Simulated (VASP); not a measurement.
# TbS (Fm-3m) in VASP: a series of runs, part 2 of 2

VASP 6.6.1. The steps go on from the part before.

### 4 Single point, LDA, collinear spin, ferromagnetic start

Contents of INCAR:

```
ADDGRID = False ; ALGO = Normal
EDIFF = 0.01 ; ENCUT = 400
GGA = CA ; ISIF = 2
ISMEAR = 0 ; ISPIN = 2
LASPH = True ; LCHARG = False
LMAXMIX = 6 ; LORBIT = 11
LREAL = False ; LWAVE = False
MAGMOM = 6 0 ; NBANDS = 18
NELM = 100 ; PREC = Accurate
SIGMA = 0.05
```

Contents of KPOINTS:

```
k-points
0
Gamma
  5 5 5
```

Contents of POSCAR:

```
TbS
1.0
    0.0000000000      2.7580000000      2.7580000000
    2.7580000000      0.0000000000      2.7580000000
    2.7580000000      2.7580000000      0.0000000000
Tb S
1 1
Direct
    0.0000000000      0.0000000000      0.0000000000
    0.5000000000      0.5000000000      0.5000000000
```

Potentials or basis: VASP PAW PBE potentials, release 64 (Tb_3, S), 4f in core.

The run is started by

```bash
cat potpaw_PBE.64/Tb_3/POTCAR potpaw_PBE.64/S/POTCAR > POTCAR
mpirun -np 1 vasp_std > vasp.out
```

OUTCAR:

```text
EDIFF = 0.01
   ENCUT = 400
   GGA = CA
   ISIF = 2
   ISMEAR = 0
   ISPIN = 2
   LASPH = True
   LORBIT = 11
   LREAL = False
   NELM = 100
   PREC = Accurate

 Found     10 irreducible k-points:

 Following reciprocal coordinates:
            Coordinates               Weight
  0.000000  0.000000  0.000000      1.000000
  0.200000  0.000000  0.000000      8.000000
  0.400000  0.000000  0.000000      8.000000
  0.200000  0.200000  0.000000      6.000000
  0.400000  0.200000  0.000000     24.000000
 -0.400000  0.200000  0.000000     24.000000
   k-points           NKPTS =     10   k-points in BZ     NKDIM =     10   number of bands    NBANDS=     18
   number of dos      NEDOS =    301   number of ions     NIONS =      2
   total plane-waves  NPLWV =  21952
   dimension x,y,z NGX =    28 NGY =   28 NGZ =   28
   dimension x,y,z NGXF=    56 NGYF=   56 NGZF=   56
   ions per type =               1   1
   NGX,Y,Z   is equivalent  to a cutoff of  11.93, 11.93, 11.93 a.u.
   NGXF,Y,Z  is equivalent  to a cutoff of  23.87, 23.87, 23.87 a.u.
 SYSTEM =  unknown system
   PREC   = accura    normal or accurate (medium, high low for compatibility)
   ISTART =      0    job   : 0-new  1-cont  2-samecut
   ICHARG =      2    charge: 1-file 2-atom 10-const
   ISPIN  =      2    spin polarized calculation?
   LNONCOLLINEAR =      F non collinear calculations
   LSORBIT =      F    spin-orbit coupling
   LASPH  =      T    aspherical Exc in radial PAW
   ENCUT  =  400.0 eV  29.40 Ry    5.42 a.u.   6.36  6.36  6.36*2*pi/ulx,y,z
   NELM   =    100;   NELMIN=  2; NELMDL= -5     # of ELM steps
   EDIFF  = 0.1E-01   stopping-criterion for ELM
   LREAL  =      F    real-space projection
   EDIFFG = 0.1E+00   stopping-criterion for IOM
   NSW    =      0    number of steps for IOM
   IBRION =     -1    ionic relax: 0-MD 1-quasi-New 2-CG
   NFREE  =      0    steps in history (QN), initial steepest desc. (CG)
   ISIF   =      2    stress and relaxation
   ISYM   =      2    0-nonsym 1-usesym 2-fastsym
   POTIM  = 0.5000    time-step for ionic-motion
   TEBEG  =    0.0;   TEEND  =   0.0 temperature during run
   PSTRESS=    0.0 pullay stress
   NELECT =      15.0000    total number of electrons
   NUPDOWN=      -1.0000    fix difference up-down
   EMIN   =  10.00;   EMAX   =-10.00  energy-range for DOS
   EFERMI =   0.00;   METHOD = LEGACY
   ISMEAR =     0;   SIGMA  =   0.05  broadening in eV -4-tet -1-fermi 0-gaus
[... 38 lines left out ...]
 val. band max:        6.1718547877   @ k =   0.0000   0.0000   0.0000
 cond. band min:       6.4552310904   @ k =  -0.4000   0.4000   0.2000
 fundamental gap:      0.2833763028
 Fermi energy:         6.4550008448

 spin component 1

 k-point     1 :       0.0000    0.0000    0.0000
  band No.  band energies     occupation
      1     -16.6793      1.00000
      2     -16.6793      1.00000
      3     -16.6793      1.00000
      4      -8.5970      1.00000
      5       3.1165      1.00000
      6       3.1165      1.00000
[... 103 lines left out ...]
      5      -0.1461      1.00000
      6       1.2946      1.00000
[... 10 lines left out ...]
     17      16.6362      0.00000
     18      17.5081      0.00000

 [... further k-points ...]

 spin component 2

 k-point     1 :       0.0000    0.0000    0.0000
  band No.  band energies     occupation
      1     -16.6771      1.00000
      2     -16.6771      1.00000
      3     -16.6771      1.00000
      4      -8.6001      1.00000
      5       3.1137      1.00000
      6       3.1137      1.00000
[... 103 lines left out ...]
      5      -0.1501      1.00000
      6       1.2919      1.00000
[... 10 lines left out ...]
     17      16.6332      0.00000
     18      17.5050      0.00000

 [... further k-points ...]

------------------------ aborting loop because EDIFF is reached ----------------------------------------

  FORCE on cell =-STRESS in cart. coord.  units (eV):
  Direction    XX          YY          ZZ          XY          YZ          ZX
  --------------------------------------------------------------------------------------
  -------------------------------------------------------------------------------------
  Total       -1.1443781     -1.1443781     -1.1443781      0.0000000      0.0000000      0.0000000
  in kB      -43.6985815    -43.6985815    -43.6985815      0.0000000      0.0000000      0.0000000
  external PRESSURE =     -43.6985815 kB  Pullay stress =       0.0000000 kB

 VOLUME and BASIS-vectors are now :
 -----------------------------------------------------------------------------
  energy-cutoff  :      400.00
  volume of cell :       41.96
      direct lattice vectors                 reciprocal lattice vectors
     0.000000000  2.758000000  2.758000000    -0.181290790  0.181290790  0.181290790
     2.758000000  0.000000000  2.758000000     0.181290790 -0.181290790  0.181290790
     2.758000000  2.758000000  0.000000000     0.181290790  0.181290790 -0.181290790

 POSITION                                       TOTAL-FORCE (eV/Angst)
 -----------------------------------------------------------------------------------
      0.00000      0.00000      0.00000         0.000000     -0.000000     -0.000000
      2.75800      2.75800      2.75800         0.000000      0.000000      0.000000
 -----------------------------------------------------------------------------------
    total drift:                                0.000000      0.000000      0.000000

  FREE ENERGIE OF THE ION-ELECTRON SYSTEM (eV)
  ---------------------------------------------------
  free  energy   TOTEN  =       -14.3092656460 eV

  energy  without entropy=      -14.3037433377  energy(sigma->0) =      -14.30650449

 total charge

# of ion       s       p       d       tot
------------------------------------------
    1        0.235   6.480   1.356   8.071
    2        1.304   2.435   0.000   3.739
--------------------------------------------------
tot          1.539   8.915   1.356  11.810

 magnetization (x)

# of ion       s       p       d       tot
------------------------------------------
    1       -0.000  -0.000  -0.004  -0.004
    2        0.000  -0.001   0.000  -0.001
--------------------------------------------------
tot          0.000  -0.001  -0.004  -0.005
```

OSZICAR:

```text
N       E                     dE             d eps       ncg     rms          rms(c)
DAV:   1     0.504763611924E+02    0.50476E+02   -0.56446E+03   728   0.598E+02
DAV:   2    -0.845847961213E+01   -0.58935E+02   -0.55175E+02   816   0.172E+02
DAV:   3    -0.110265671047E+02   -0.25681E+01   -0.25470E+01   914   0.282E+01
DAV:   4    -0.110493040742E+02   -0.22737E-01   -0.22725E-01   852   0.310E+00
DAV:   5    -0.110495561623E+02   -0.25209E-03   -0.25199E-03   732   0.352E-01    0.289E+01
DAV:   6    -0.142308513104E+02   -0.31813E+01   -0.50145E-01   828   0.442E+00    0.158E+01
DAV:   7    -0.143371650792E+02   -0.10631E+00   -0.16021E-01   830   0.207E+00    0.967E+00
DAV:   8    -0.143634998855E+02   -0.26335E-01   -0.35259E-02   834   0.114E+00    0.133E+00
DAV:   9    -0.143217000875E+02    0.41800E-01   -0.16722E-02   818   0.841E-01    0.545E-01
DAV:  10    -0.143092009052E+02    0.12499E-01   -0.10347E-03   366   0.281E-01    0.173E-01
DAV:  11    -0.143092656460E+02   -0.64741E-04   -0.17430E-04   364   0.794E-02
   1 F= -.14309266E+02 E0= -.14306504E+02  d E =-.552231E-02  mag=    -0.0069
```

stdout:

```text
POSCAR found type information on POSCAR TbS
 POSCAR found :  2 types and       2 ions
 scaLAPACK will be used
 -----------------------------------------------------------------------------
|                                                                             |
|                                                                             |
|     You enforced a specific xc type in the INCAR file but a different       |
|     I HOPE YOU KNOW WHAT YOU ARE DOING!                                     |
|                                                                             |
 -----------------------------------------------------------------------------

 LDA part: xc-table for (Slater(with rela. corr.)+CA(PZ))
 , standard interpolation
 POSCAR, INCAR and KPOINTS ok, starting setup
 FFT: planning ... GRIDC
 FFT: planning ... GRID_SOFT
 FFT: planning ... GRID
 WAVECAR not read
 entering main loop
```

It took 6.1 s on 1 thread of Intel Xeon Platinum 8559C (Emerald Rapids), shared host; peak memory 0.15 GiB.

These settings aren't checked as converged: the numbers below hold their error.

Results:

| Property | Result |
| --- | --- |
| Free energy | -14.3093 eV |
| Pressure | -4.4 GPa |
| Band gap on the k mesh | none (metal or under the smearing width) |
| Net moment | -0.01 μB per cell |
| Valence electrons inside the program's atomic spheres | Tb 8.07; S 3.74 |

Caveat: the k mesh is coarse (spacing up to 0.39 Å⁻¹), so the values aren't converged; the magnetic or orbital state may not be the lowest; the PAW data sets were made with another functional, which shifts forces and pressure a little; spin-orbit coupling is left out, which moves the levels of the heavy elements; the 4f electrons are frozen in the core as for a trivalent ion, so they carry no moment and show no levels.
